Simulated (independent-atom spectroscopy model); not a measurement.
**Data sheet for AlCr₂B₂ from an independent-atom model**

Density 5.261 g/cm³ (from a cell in the Crystallography Open Database); formula mass 153 g/mol; mass fractions Al 17.7 %, Cr 68.2 %, B 14.2 %.

**Photon attenuation.** Computed as the mass-weighted sum of elemental attenuation coefficients from the Elam tables.

```tsv
hν (keV)	μ/ρ (cm²/g)	half-value layer (mm)	photo (%)	coherent (%)	incoherent (%)
8.048	177.1	0.00744	99.4	0.6	0.0
40	2.072	0.636	87.4	5.9	6.7
59.54	0.7421	1.78	72.7	8.4	18.8
150	0.1638	8.04	18.8	7.2	73.9
200	0.1316	10.0	9.7	5.2	85.1
266	0.1117	11.8	4.8	3.5	91.6
300	0.1051	12.5	3.6	3.0	93.4
407	0.09098	14.5	1.7	1.9	96.4
511	0.08198	16.1	1.0	1.3	97.6
589	0.07680	17.2	0.8	1.1	98.1
```

**X-ray fluorescence.** Simulated primary fluorescence of a thick homogeneous sample (Sherman equation, xraylib cascade cross sections); no secondary enhancement or detector response. Only a fixed set of main lines is modelled (Kα, Kβ; from Sc Lℓ, Lη, Lα, Lβ1-4,6,15, Lγ1-3; from Gd Mα and Mβ, which are rough), and Siegbahn partners within 80 eV are merged at their weighted mean. Lines under 1 keV or 0.3 % are left out.

Conditions: 15 keV photons, incidence 45°, take-off 45° from the surface.

```
energy (keV)  assignment  relative intensity  depth (μm)
       5.412    Cr Kα1,2               100.0          11
       5.947    Cr Kβ1,3                15.5          13
```

The depth is the 1/e sampling depth of each line in this geometry.

**Photoelectron survey.** Simulated survey. Each area is atoms × Dirac-Hartree-Slater cross section × dipole angular factor (unpolarised light) × TPP-2M mean free path, with flat transmission and tabulated elemental binding energies, so there are no chemical shifts. The TPP-2M gap parameter is set to 0, which shortens the paths if the solid is an insulator. Listed are full shells bound by more than 14 eV, with kinetic energy above 150 eV and area above 1 % of the strongest (a doublet is listed only if both partners pass the cuts on binding and kinetic energy, and then whole if its stronger partner passes 1 %); Auger lines and the 2s levels of N, O and F are left out, and shallow levels are bands in real solids.

Conditions: photon energy 1253.6 eV, 54.7° between source and analyser.

```
binding energy (eV)  assignment  relative intensity
               42.2       Cr 3p                22.9
               72.6       Al 2p                 5.7
               74.1       Cr 3s                10.3
              117.8       Al 2s                 6.7
              188.0        B 1s                 9.1
              574.1    Cr 2p3/2               100.0
              583.8    Cr 2p1/2                51.1
              696.0       Cr 2s                38.4
```

**X-ray optical constants.** With n = 1 − δ + iβ, δ and β are computed by summing Henke factors over the formula unit; they are rough near edges. The attenuation length counts photoabsorption alone, and no critical angle is given where β exceeds 0.3 δ.

```
hν (eV)          δ          β  attenuation length (μm)  critical angle (°)
   75.6  6.746e-02  5.016e-02                   0.0260                   –
    116  3.093e-02  2.157e-02                   0.0394                   –
  183.3  1.468e-02  8.431e-03                   0.0638                   –
  524.9  1.971e-03  4.333e-04                    0.434                3.60
   1740  3.295e-04  5.499e-05                     1.03                1.47
   2740  1.347e-04  1.039e-05                     3.46               0.941
 6403.8  2.356e-05  2.560e-06                     6.02               0.393
 8047.8  1.567e-05  1.130e-06                     10.9               0.321
   8910  1.287e-05  7.765e-07                     14.3               0.291
 9251.7  1.196e-05  6.759e-07                     15.8               0.280
```

The total electron density is 1.47 per Å³.
